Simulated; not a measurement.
Bi2Te2Se:

```
CELL_PARAMETERS angstrom
2.16097 1.24764 10.58557
-2.16097 1.24764 10.58557
0.00000 -2.49527 10.58557
ATOMIC_POSITIONS crystal
Bi 0.39172 0.39172 0.39172
Bi 0.60828 0.60828 0.60828
Te 0.78040 0.78040 0.78040
Te 0.21960 0.21960 0.21960
Se 0.00000 0.00000 0.00000
```

The cell is a database's computed one.

Base run:

- Program: an electronic-structure code
- Functional: r2SCAN
- Potentials or basis: all-electron LAPW, scalar-relativistic
- Cutoff: 190 eV (chosen from the basis error)
- Basis error allowed: 0.002 eV/atom
- k mesh: 7 × 7 × 7
- Occupations: fermi-dirac, width 0.05 eV
- Spin: no spin polarisation

Its results: band gap on the k mesh 0.73 eV, direct; pressure 0.1 GPa; largest force 0.057 eV/Å.

Question: The run is repeated on the same cell with these changes: functional from r2SCAN to RPBE. What comes out?

Answer: Band gap on the k mesh 0.55 eV, direct; pressure 2.3 GPa; largest force 0.178 eV/Å.

r2SCAN gives the wider gap, since meta-GGAs in the generalised Kohn-Sham scheme recover part of the derivative discontinuity.

Caveats: spin-orbit coupling is left out, which as a rule narrows the gap of such compounds by several tenths of an eV.

Wall time of the runs with 5 atoms in the input: RPBE band structure, 12 s; r2SCAN band structure, 14 s. They ran on 4 threads of AMD EPYC 9R45 (Zen 5). This isn't a like-for-like benchmark. The hosts were shared with other jobs. The program was a development build.
